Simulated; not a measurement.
# 41K nuclear quadrupole resonance in K₂ZrSi₃O₉

Cell: a Materials Project structure (computed, not necessarily an observed phase).

Space group P6_3/m (No. 176); a = 7.0301, c = 10.3645 Å, γ = 120.00°.

| site | Wyckoff | site symmetry | x | y | z |
| --- | --- | --- | --- | --- | --- |
| K | 4f | 3.. | 0.6667 | 0.3333 | 0.5571 |
| Zr | 2b | -3.. | 0.0000 | 0.0000 | 0.5000 |
| Si | 6h | m.. | 0.7406 | 0.1273 | 0.2500 |
| O13 | 12i | 1 | 0.2356 | 0.9793 | 0.8831 |
| O25 | 6h | m.. | 0.0893 | 0.6029 | 0.7500 |

One atom of each set is listed.

Computed with an electronic-structure code: DFT, PBE, plane waves and PAW, scalar-relativistic, 420 eV cutoff, Γ-centred 4×4×3 k-points, Fermi–Dirac smearing 0.02 eV.

41K: I = 3/2, Q = 73.40 mb (year-2017 value). Static lattice, zero field.

**Question.** At which frequencies do the 41K NQR lines lie?

**Answer.** For I = 3/2 there is one line, ν = (|C_Q|/2)(1 + η²/3)^½.

| site | atoms | V_zz (10²¹ V/m²) | C_Q (MHz) | η | line frequencies (MHz) |
| --- | --- | --- | --- | --- | --- |
| K | 4 | 2.39 | 4.25 | 0.00 | 2.12 |

**Question.** And for 39K (I = 3/2, Q = 60.30 mb) on K?

**Answer.** C_Q scales with Q to 3.49 MHz, with lines at 1.74 MHz.

An axis of threefold or higher order runs through K, so V_zz lies along it and η is zero.

Hardware: 1 thread of Intel Xeon Platinum 8488C (Sapphire Rapids) (x86_64; 2 cores open to the job, memory cap 2.5 GiB, no GPU), a shared host with a load of 0.3 a core. Wall time 39 s, CPU time 38 s, peak memory 1 GiB.
